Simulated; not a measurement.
**NiO2 (P-3m1), a vibration from a frozen displacement**

Theory: DFT PBEsol, scalar-relativistic, plane waves, PAW. Cutoff 420 eV, Γ-centred 12×12×6 k-points, Gaussian smearing of 0.05 eV. No spin polarisation. A magnetic state may lie lower. Energies are free energies at this smearing, counted from the undisturbed cell; pressure is positive in compression.

The undisturbed cell (relaxed at this level; it needn't be the usual structure):

```yaml
crystal:
  lattice:
    - [2.78453, 0.00000, 0.00000]
    - [-1.39226, 2.41147, 0.00000]
    - [0.00000, 0.00000, 4.87891]
  atoms:
    - { symbol: Ni, position: [0.00000, 0.00000, 0.50000] }
    - { symbol: O, position: [0.66667, 0.33333, 0.69121] }
    - { symbol: O, position: [0.33333, 0.66667, 0.30879] }
```

The cell holds layers and no dispersion correction was added, so their binding is poorly described.

Every Ni atom is moved by x along the Cartesian unit vector (0.000, -0.865, 0.502); the cell and all other atoms stay fixed. The cell's volume is 32.76 Å³; the moved atoms weigh 58.693 u together and the others 31.998 u. Some rows repeat others by symmetry and weren't run.

```
  x (Å)  ΔE (meV/cell) total force on the moved atoms along the move (eV/Å) pressure (GPa)
-0.1000         137.34                                                2.7827          1.6956
-0.0875         104.83                                                2.4199          1.2963
-0.0750          76.82                                                2.0633          0.9533
-0.0625          53.23                                                1.7118          0.6645
-0.0500          34.01                                                1.3646          0.4293
-0.0375          19.10                                                1.0206          0.2476
-0.0250           8.48                                                0.6790          0.1175
-0.0125           2.12                                                0.3392          0.0408
 0.0000           0.00                                                0.0000          0.0148
 0.0125           2.12                                               -0.3392          0.0408
 0.0250           8.48                                               -0.6790          0.1175
 0.0375          19.10                                               -1.0206          0.2476
 0.0500          34.01                                               -1.3646          0.4293
 0.0625          53.23                                               -1.7118          0.6645
 0.0750          76.82                                               -2.0633          0.9533
 0.0875         104.83                                               -2.4199          1.2963
 0.1000         137.34                                               -2.7827          1.6956
```

Problem. What frequency belongs to this motion?

Solution. The force constant is k = −dF/dx = 27.133 eV/Å², from the parabola through x = -0.0125, 0 and 0.0125. In every cell the moved atoms swing against the rest, so the mass is μ = m₁m₂/(m₁ + m₂) = 20.708 u, and ν̃ = 521.5 cm⁻¹ × √(|k|/μ) = 597 cm⁻¹. The pattern needn't be a normal mode: ν̃² is then a weighted mean of the squared nonzero frequencies at the zone centre of this cell, taken without macroscopic field, so it lies between the lowest and the highest of them.

Problem. How far does the harmonic law reach?

Solution. At x = -0.100 Å, kx²/2 = 135.67 meV against the computed 137.34 meV (+1.2 %): the well is still close to harmonic there.

Problem. The pressure changes with x². What does that say about the frequency under compression?

Solution. With E = k(V)x²/2, k ∝ V^(−2γ) and x scaling with the cell as V^(1/3), P − P0 = −∂E/∂V = (2γ − 2/3) ΔE/V. At x = 0.0250 Å, V(P − P0) = 32.76 × 0.10272 / 160.2 eV = 21.00 meV and ΔE = 8.48 meV, so γ = 1/3 + V(P − P0)/(2ΔE) = 1.57. This is the Grüneisen parameter of the motion under uniform scaling of the cell: shrinking the cell evenly by 1 % in volume raises the frequency by about 1.57 %.

Cost: 9 runs of about 0.97 core-minutes in all, on Intel Xeon 6975P-C (Granite Rapids) (shared hosts).